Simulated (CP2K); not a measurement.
The system is SiO2.

```
CELL_PARAMETERS angstrom
4.23317 0.00000 0.00000
0.00000 4.23317 0.00000
0.00000 0.00000 2.69349
ATOMIC_POSITIONS crystal
Si 0.00000 0.00000 0.00000
Si 0.50000 0.50000 0.50000
O 0.80684 0.19316 0.50000
O 0.30684 0.30684 0.00000
O 0.19316 0.80684 0.50000
O 0.69316 0.69316 0.00000
```

The cell comes from a database or a generator and needn't be the stable form of this composition.

Base run:

```yaml
Program: CP2K 2026.2
Functional: PW91
Potentials_or_basis: POTENTIAL_UZH Si GTH-PBE-q4, O GTH-PBE-q6; DZVP-MOLOPT-PBE-GTH basis
Density_cutoff: 11565 eV
k_mesh: 6 × 6 × 10
Occupations: fermi-dirac, width 0.05 eV
Spin: no spin polarisation
```

Its results: band gap on the k mesh 4.96 eV, direct; pressure 0.1 GPa; largest force 0.098 eV/Å.

Q: After a change of settings the same cell gave: band gap on the k mesh 4.87 eV, direct; pressure -4.4 GPa; largest force 0.017 eV/Å. Which change was it?
A. functional from PW91 to TPSS
B. functional from PW91 to AM05
C. functional from PW91 to PBEsol
D. functional from PW91 to LDA

A: D.

LDA binds more tightly than PW91, so the same cell stands under less pressure.

Caveats: the potentials were made for another functional, which shifts forces and pressure; the basis of atomic orbitals isn't converged, which shifts pressures, moduli and gaps.

Runs at the PBE level aren't shown here.

Cost: 6 timed runs behind this (inputs of 6 atoms) needed 44 s to 1.7 min of wall time each (median 46 s), on one thread of Arm Neoverse V1. Of these: LDA band structure, 44 s; PBEsol band structure, 45 s; AM05 band structure, 45 s; PW91 band structure, 47 s; TPSS band structure, 1.7 min. The times give a sense of scale, and aren't a controlled comparison. The hosts were shared with other jobs.
